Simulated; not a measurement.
CsH (started from an entry of an open crystallographic database) with hydrogen sites as listed (r2SCAN geometry), in the program:

```cif
data_structure
_symmetry_space_group_name_H-M 'Fm-3m'
_symmetry_Int_Tables_number 225
_cell_length_a 6.3784
_cell_length_b 6.3784
_cell_length_c 6.3784
_cell_angle_alpha 90.000
_cell_angle_beta 90.000
_cell_angle_gamma 90.000
_cell_volume 259.50
loop_
_atom_site_label
_atom_site_type_symbol
_atom_site_symmetry_multiplicity
_atom_site_Wyckoff_symbol
_atom_site_fract_x
_atom_site_fract_y
_atom_site_fract_z
_atom_site_occupancy
Cs1 Cs 4 a 0.00000 0.00000 0.00000 1
H1 H 4 b 0.50000 0.00000 0.00000 1
```

G0W0@PBE with 355 empty bands, a screening cutoff of 180 eV and a 4×4×4 mesh (PAW, contour deformation) gives 4.216 eV over the mesh points, from a PBE gap of 2.329 eV; it sums over 360 bands with 339 plane waves in the screening and a wave cutoff of 420 eV. G0W0 here is at a finite number of bands, screening cutoff and k mesh, not at the basis limit. The values are computed, spin-unpolarised, and not measurements.

Question: Estimate the gap with empty bands 690, screening cutoff 260 eV.

Answer: 4.243 eV (+0.027 eV), from a Kohn-Sham gap of 2.329 eV.

Question: Estimate the gap with starting point HSE06.

Answer: 4.836 eV (+0.620 eV), from a Kohn-Sham gap of 3.260 eV.

Question: Estimate the gap with starting point r2SCAN.

Answer: 4.514 eV (+0.298 eV), from a Kohn-Sham gap of 2.680 eV.

Question: Estimate the gap with mesh 6×6×6, empty bands 105, screening cutoff 80 eV.

Answer: 4.116 eV (-0.100 eV), from a Kohn-Sham gap of 2.331 eV.

Spin-orbit coupling is left out.

Timing: 5 timed runs behind this (inputs of 2 atoms) took 16 to 36 s of wall time each (median 20 s), on one NVIDIA H100 GPU, with 2 threads of AMD EPYC 7R13 (Zen 3). The hosts were shared, so the times are rough. The program was a development build.
